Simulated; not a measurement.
NaBi

Method: PBE with spin–orbit coupling; two-component spinors; PAW, 420 eV, 10×10×8 k-mesh, Gaussian smearing of 0.05 eV. The datasets are the program's generated set soft_2.

```
Bi Na
1.0
     3.50739    0.00000    0.00000
     0.00000    3.50739    0.00000
     0.00000    0.00000    4.83005
Bi Na
1 1
Direct
  0.00000 0.00000 0.00000
  0.50000 0.50000 0.50000
```

The chain of runs began from a structure of the Materials Project database, expanded in volume; all values here are this work's own. Such entries can be computed or ordered models and not known phases.

The run above is the reference. The same cell was run again with other input settings; several of them aren't fit for production, so the rows show the settings' effect and aren't properties of the material.

```tsv
keys changed	outcome	ΔE (meV/atom)	P (GPa)	gap on the mesh (eV)	cell moment (μB)	largest force component (eV/Å)	SCF iterations	rough core-seconds	new warnings
none (reference)	converged	0.0	0.0	metal	0.00 (no moment typed)	0.000	–	–	–
hamiltonian.dispersion: "d4"	converged	–	-1.1	metal	0.00 (no moment typed)	0.000	9	25	–
scf.algorithm: "direct_min"; hamiltonian.xc: "pbe" → "pbesol"	converged	–	-1.3	metal	0.00 (no moment typed)	0.000	6	120	–
kpoints.mp_grid.shift: [0.5, 0.5, 0.5]; basis.ecutrho_ratio: 4 → 12	converged	10.9	-0.3	metal	0.00 (no moment typed)	0.000	9	16	–
scf.occupations.method: "gaussian" → "cold"; scf.occupations.width: 0.05 → 0.3; kpoints.mp_grid.grid: [10, 10, 8] → [8, 8, 6]	converged	3.6	-0.2	metal	0.00 (no moment typed)	0.000	9	14	–
scf.n_extra_bands: 16	converged	0.0	0.0	metal	0.00 (no moment typed)	0.000	9	27	–
scf.occupations.width: 0.05 → 0.1	converged	-0.1	0.0	metal	0.00 (no moment typed)	0.000	9	25	–
```

These changes also left energy (to 0.1 meV/atom), pressure, gap, moment and forces as in the reference: scf.convergence.dr2_threshold: 1e-11.

ΔE is the energy with the smearing extrapolated to zero. It is left out where the change alters the Hamiltonian or the spin treatment. The varied runs start from atomic densities (corrected by the program's trained start where that serves), with the default search for lower states unless a row changes it.

(1) What happens with these changes: kpoints.mp_grid.grid: [10, 10, 8] → [5, 5, 4]?

Answer:

(1) outcome converged, ΔE (meV/atom) 39.4, P (GPa) 0.6, gap on the mesh (eV) metal, cell moment (μB) 0.00 (no moment typed), largest force component (eV/Å) 0.000, SCF iterations 7, rough core-seconds 5.

The pair part of a dispersion correction pulls inward (a three-body part mostly pushes out), and in metals and ionic crystals with large ions it often overbinds.

1 further run (cut off, refused for memory, with changed atoms or starts, or in doubt) is left out.

Hardware for the timed runs behind this: 4 threads of Arm Neoverse V2. The hosts were shared, and the program was a development build.
